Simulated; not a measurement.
**A run on Al$_{3}$GaN$_{4}$ that went wrong**

Someone meant to compute Al$_{3}$GaN$_{4}$ with PBE, plane waves and PAW and wrote this input.

```yaml
crystal:
  lattice:
    - [4.40143853, 0.0, 0.0]
    - [0.0, 4.40143853, 0.0]
    - [0.0, 0.0, 4.40143853]
  atoms:
    - { symbol: Al, position: [0.5, 0.5, 0.0] }
    - { symbol: Al, position: [0.5, 0.0, 0.5] }
    - { symbol: Al, position: [0.0, 0.5, 0.5] }
    - { symbol: Ga, position: [0.0, 0.0, 0.0] }
    - { symbol: "N", position: [0.74416343, 0.74416343, 0.25583657] }
    - { symbol: "N", position: [0.74416343, 0.25583657, 0.74416343] }
    - { symbol: "N", position: [0.25583657, 0.74416343, 0.74416343] }
    - { symbol: "N", position: [0.25583657, 0.25583657, 0.25583657] }
basis:
  ecutwfc: 90
kpoints:
  mp_grid: { grid: [6, 6, 6] }
hamiltonian:
  xc: pbe
scf:
  occupations: { method: gaussian, width: 0.02 }
  max_iter: 98
output:
  forces: true
  stress: true
  eigenvalues: true
```

Command:

```bash
dft run input.yaml --threads 2 --pin off --max-ram 5120MiB --backend cpu --events-out ev --progress --plain --runs-dir out
```

Output, shortened (HF is the Harris–Foulkes energy, dr2 the density residual in eV):

```text
Warning: basis.ecutwfc = 90 eV is below the records' recommended 420 eV, and the density's cutoff is lower with it unless basis.ecutrho_ratio is high enough to keep the records' density cutoff: compare with a run at a higher cutoff
Pseudopotential: Al, paw, valence charge 3, recommended cutoff 420 eV (normal)
Pseudopotential: Ga, paw, valence charge 13, recommended cutoff 420 eV (normal)
Pseudopotential: N, paw, valence charge 5, recommended cutoff 420 eV (normal)
Crystal: 8 atoms, lattice volume = 85.268 Å³
Basis set: ecut = 90 eV, 171 PW (Γ), exchange–correlation on 30×30×30 points (8 copies of the dense FFT grid, shifted against one another)
Bands: 29, of which v1, the nominal top of the filled ones, is band 21 counted from 1 (20 counted from 0)
Symmetry: 24 space group operations
Space group: P-43m (ITA 215), of the structure as read, at distance tolerance 4.4e-5 Å
k-points: 20 of 216 (time reversal used)
Initial density: superposition of atomic densities, corrected by the library's trained network
SCF iter   1: HF=-6751.873977 eV  Δρ=6.47e-1  dr2=1.96e2
SCF iter   2: HF=-6616.623829 eV  Δρ=1.43e-1  dr2=2.47e1
SCF iter   3: HF=-6613.956862 eV  Δρ=4.19e-2  dr2=2.17e0
automatic band count: iteration 3 solves 28 bands in place of 29: the levels show a gap, and the empty bands left out lie too high to hold charge; the band table lists the bands solved (type scf.n_extra_bands for more)
SCF iter   4: HF=-6613.827307 eV  Δρ=1.58e-2  dr2=1.73e-1
   ...
automatic band count: iteration 5 solves 27 bands in place of 28: the levels show a gap, and the empty bands left out lie too high to hold charge; the band table lists the bands solved (type scf.n_extra_bands for more)
automatic band count: iteration 6 solves 26 bands in place of 27: the levels show a gap, and the empty bands left out lie too high to hold charge; the band table lists the bands solved (type scf.n_extra_bands for more)
SCF iter   7: HF=-6613.920098 eV  Δρ=7.53e-5  dr2=4.29e-6
SCF iter   8: HF=-6613.920098 eV  Δρ=1.63e-5  dr2=2.39e-7
SCF iter   9: F=-6613.920098 eV  HF=-6613.920098 eV  Δρ=2.17e-6  dr2=4.37e-9
SCF 1 converged in 9 iterations: F = -6613.920098 eV  dr2 = 4.37e-9
SCF converged after 9 iterations
Free energy (F): -6613.920098 eV
E sigma→0 (E₀):  -6613.919894 eV
Entropy (-TS):   -0.000409 eV (-0.051 meV/atom)
Fermi energy:    9.537484 eV
--- Forces (eV/Å), atoms counted from 1 ---
  atom   1  Al    -0.00000000     0.00000000     0.00000000
  atom   2  Al    -0.00000000    -0.00000000     0.00000000
  atom   3  Al    -0.00000000     0.00000000    -0.00000000
  atom   4  Ga    -0.00000000     0.00000000    -0.00000000
  atom   5  N      2.38395225     2.38395225    -2.38395225
  atom   6  N      2.38395225    -2.38395225     2.38395225
  atom   7  N     -2.38395225     2.38395225     2.38395225
  atom   8  N     -2.38395225    -2.38395225    -2.38395225
--- Stress (GPa, compression-positive) ---
      -10.325450       0.000000       0.000000
        0.000000     -10.325450      -0.000000
        0.000000      -0.000000     -10.325450
  P = ⅓ Tr σ = -10.3254 GPa (-103.254 kbar)
```

Problem. Which fault does the input hold?
A. A cutoff far under the potentials' need
B. A relaxation cut at too few steps
C. No spin polarisation on a magnet
D. A smearing that washes the moments out
E. An atom left out of the cell, with fixed occupations

Solution. A. The plane waves can't represent the pseudo-wavefunctions. The cure is the recommended cutoff.

The change to the input (which also takes the iteration limit of the reference run):

```diff
 basis:
-  ecutwfc: 90
+  ecutwfc: 420
 scf:
-  max_iter: 98
```

The mended run converges, with a gap on the mesh of 3.46 eV, a pressure of 4.99 GPa. The faulty run's energy lay 40.82 eV per atom higher.

Time of the mended run: 6 s on 2 threads of Intel(R) Xeon(R) Processor @ 2.50GHz (Skylake/Cascade Lake), with other jobs on the host, peak memory 0.37 GiB.